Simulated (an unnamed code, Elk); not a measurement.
Files that Elk wrote for Ca, in atomic units. Level of theory: DFT, PBE, all-electron APW+lo, Dirac cores, scalar-relativistic bands in Elk 11.2.3 with local patches.

```xyz
1
Lattice="0.0000 2.7942 2.7942 2.7942 0.0000 2.7942 2.7942 2.7942 0.0000" Properties=species:S:1:pos:R:3 pbc="T T T"
Ca    0.0000    0.0000    0.0000
```

The cell is a measured one (Crystallography Open Database entry 9011033); the temperature and pressure of the measurement aren't taken into account, and nothing was relaxed.

Numerical set-up: a Γ-centred 9×9×9 k mesh, Fermi–Dirac smearing of 0.0544 eV, R·Kmax = 8 on the mean sphere radius, lmax = 10, no spin polarisation; local orbitals for empty d or f shells were added to the species files; the unnamed code's LAPW agrees with Elk's plain run of this crystal in finding no gap (where the two part, Elk's levels and gaps are left out).

EVALCORE.OUT

```
Species :    1 (Ca), atom :    1
 n =  1, l =  0, k =  1 :   -144.8255572    
 n =  2, l =  0, k =  1 :   -14.92681013    
 n =  2, l =  1, k =  1 :   -12.09119565    
 n =  2, l =  1, k =  2 :   -11.95567499
```

LINENGY.OUT

```
Species : 1 (Ca), atom : 1
 APW functions :
  l = 0, energy derivative = 0 :   0.1500000000    
  l = 1, energy derivative = 0 :   0.1500000000    
  l = 2, energy derivative = 0 :   0.1500000000    
  l = 3, energy derivative = 0 :   0.1500000000    
  l = 4, energy derivative = 0 :   0.1500000000    
  l = 5, energy derivative = 0 :   0.1500000000    
  l = 6, energy derivative = 0 :   0.1500000000    
  l = 7, energy derivative = 0 :   0.1500000000    
  l = 8, energy derivative = 0 :   0.1500000000    
  l = 9, energy derivative = 0 :   0.1500000000    
  l = 10, energy derivative = 0 :   0.1500000000    
 local-orbital functions :
  l.o. = 1, l = 0, energy derivative = 0 :   0.1500000000    
  l.o. = 1, l = 0, energy derivative = 1 :   0.1500000000    
  l.o. = 2, l = 1, energy derivative = 0 :   0.1500000000    
  l.o. = 2, l = 1, energy derivative = 1 :   0.1500000000    
  l.o. = 3, l = 0, energy derivative = 0 :   0.1500000000    
  l.o. = 3, l = 0, energy derivative = 0 :   -1.435218166    
  l.o. = 4, l = 1, energy derivative = 0 :   0.1500000000    
  l.o. = 4, l = 1, energy derivative = 0 :  -0.7247588601    
  l.o. = 5, l = 2, energy derivative = 0 :   0.3000000000    
  l.o. = 5, l = 2, energy derivative = 1 :   0.3000000000    
  l.o. = 6, l = 2, energy derivative = 0 :   0.3000000000    
  l.o. = 6, l = 2, energy derivative = 1 :   0.3000000000    
  l.o. = 6, l = 2, energy derivative = 2 :   0.3000000000
```

Q: The reference level, the Fermi level, lies at 0.10933 Ha. How far below it, in eV, is the 2p1/2 level of the first atom?

A: 331.99 eV.

Wall-clock times: unnamed code, 1.4 s on one thread (processor not recorded). The times give a sense of scale. Some hosts were shared, so the times are rough. The unnamed code was a development build.
